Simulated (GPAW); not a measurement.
Wanted: an ASE script for a GPAW 26.7.0 run.

- Task: single point
- Functional: LDA
- Potentials or basis: the program's PAW data sets (release 1.2.1) made for this functional
- Cutoff: 500 eV
- Basis: pw
- k mesh: 8 × 8 × 6
- Occupations: fermi-dirac, width 0.05 eV
- Spin: collinear spin, ferromagnetic start
- Starting moments: [0.0, 2.0] μB
- Maxiter: 120
- Convergence: default

The structure of NiPt lies in NiPt.xyz:

```xyz
2
Lattice="2.7099397941 0.0000000000 0.0000000000 0.0000000000 2.7099397941 0.0000000000 0.0000000000 0.0000000000 3.5783200000" Properties=species:S:1:pos:R:3 pbc="T T T"
Pt     0.0000000000      0.0000000000      0.0000000000
Ni     1.3549698970      1.3549698970      1.7891600000
```

The cell comes from a database or a generator and needn't be the stable form of this composition.

One way to write it, as run:

run.py

```python
from ase.dft.bandgap import bandgap
from ase.io import read, write
from ase.units import GPa
from gpaw import GPAW, PW

atoms = read('NiPt.xyz')
atoms.set_initial_magnetic_moments([0.0, 2.0])

calc = GPAW(mode=PW(500),
            xc='LDA',
            kpts={'size': (8, 8, 6), 'gamma': True},
            occupations={'name': 'fermi-dirac', 'width': 0.05},
            nbands=29,
            maxiter=120,
            txt='gpaw.txt')
atoms.calc = calc
energy = atoms.get_potential_energy()
forces = atoms.get_forces()
stress = atoms.get_stress()
calc.write('gs.gpw')
write('result.traj', atoms)
print(f'Energy: {energy:.6f} eV')
print('Forces (eV/A):')
print(forces.round(4))
print('Stress (GPa):', (stress / GPa).round(3))
print('Moments:', calc.get_magnetic_moments().round(3))
print('Fermi level:', round(calc.get_fermi_level(), 4), 'eV')
print(f'Gap: {bandgap(calc)[0]:.4f} eV, direct: {bandgap(calc, direct=True)[0]:.4f} eV')
```

Potentials or basis: the program's PAW data sets (release 1.2.1) made for this functional, pw.

The run is started by

```sh
$ OMP_NUM_THREADS=1 python run.py
```

Results of the run:

```json
{
  "Pressure": "-11.7 GPa",
  "Band gap on the k mesh": "none (metal or under the smearing width)",
  "Net moment": "1.03 μB per cell",
  "Site moments": "Pt +0.34; Ni +0.72 μB"
}
```

Caveat: the cutoff is short for stress and forces, so pressures can be off by a GPa or more; the stock nickel data set gives pressures a few GPa off other programs.

It took 50 s on 1 thread of Arm Neoverse V1, with other jobs on the host, peak memory 0.18 GiB.
